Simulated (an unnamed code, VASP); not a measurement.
Given: the input of a run of VASP 6.6.1 on CuO.

The input INCAR:

```
PREC = Accurate ; ENCUT = 520
EDIFF = 1E-7 ; ISMEAR = -1
SIGMA = 0.05 ; LREAL = False
LASPH = True ; NELM = 60
ALGO = Normal ; ISIF = 2
LWAVE = False ; LCHARG = False
GGA = PE ; NBANDS = 34
```

KPOINTS

```
regular mesh
0
Gamma
  7 7 7
```

The input POSCAR:

```
CuO
1.0
    4.1884936772      0.0000000000      0.0000000000
    0.0000000000      4.1884936772      0.0000000000
    0.0000000000      0.0000000000      3.9133897305
Cu O
3 3
Direct
    0.5000000000      0.0000000000      0.5000000000
    0.0000000000      0.5000000000      0.5000000000
    0.0000000000      0.0000000000      0.0000000000
    0.0000000000      0.0000000000      0.5000000000
    0.5000000000      0.0000000000      0.0000000000
    0.0000000000      0.5000000000      0.0000000000
```

Potentials or basis: VASP PAW PBE potentials, release 64 (Cu, O).

Launch:

```console
$ cat potpaw_PBE.64/Cu/POTCAR potpaw_PBE.64/O/POTCAR > POTCAR
$ mpirun -np 1 vasp_std > vasp.out
```

Set up the same calculation for the unnamed code. Potentials there: unnamed-code PAW.

As run (the cutoff follows the program's own potentials):

File input.yaml:

```yaml
crystal:
  lattice:
    - [4.1884936772, 0.0, 0.0]
    - [0.0, 4.1884936772, 0.0]
    - [0.0, 0.0, 3.9133897305]
  atoms:
    - { symbol: Cu, position: [0.5, 0.0, 0.5] }
    - { symbol: Cu, position: [0.0, 0.5, 0.5] }
    - { symbol: Cu, position: [0.0, 0.0, 0.0] }
    - { symbol: O, position: [0.0, 0.0, 0.5] }
    - { symbol: O, position: [0.5, 0.0, 0.0] }
    - { symbol: O, position: [0.0, 0.5, 0.0] }
hamiltonian:
  xc: pbe
  pseudopotentials: { kind: paw }
kpoints:
  mp_grid: { grid: [7, 7, 7] }
scf:
  occupations: { method: fermi_dirac, width: 0.05 }
output:
  forces: true
  stress: true
  eigenvalues: true
```

Potentials or basis: unnamed-code PAW.

Run with:

```console
$ dft run input.yaml --threads 2 --pin off --max-ram 5120MiB --backend cpu --events-out ev --progress --plain --runs-dir out
```

Both were run:

|  | VASP | unnamed code | unnamed code less VASP |
| --- | --- | --- | --- |
| gap on the k mesh at the Fermi level (eV) | none | none | - |
| pressure (GPa) | -0.5 | -1.1 | -0.52 |
| largest component of the traceless stress (GPa) | 1.44 | 1.99 | +0.542 |

A gap of «none» marks a metal or a gap that the smearing closes. With one functional, cell and mesh, what is left measures potentials, basis and numerics. The two sets of potentials don't hold the same shells in valence.

Caveats: an odd number of electrons without spin polarisation forces a metal; a magnetic or distorted state may lie lower; the run has no spin polarisation; semilocal functionals often make such compounds metallic where correlation or magnetic order opens a gap, which also shifts bond lengths; the pressure holds a Pulay correction of +0.7 GPa for the finite cutoff (unnamed code).

Cost of the runs:

|  | VASP | unnamed code |
| --- | --- | --- |
| wall time | not given | 1.8 s |
| run on | 1 core | 2 threads |
| processor | Intel Xeon Platinum 8375C (Ice Lake) | Intel Xeon 6975P-C (Granite Rapids) |
| launch command | `mpirun -np 1 vasp_std > vasp.out` | `dft run input.yaml --threads 2 --pin off --max-ram 5120MiB --backend cpu --events-out ev --progress --plain --runs-dir out` |

Each time is that of a single run on a shared host, so it is rough. A time includes anything else that the run computed. The unnamed code was a development build.
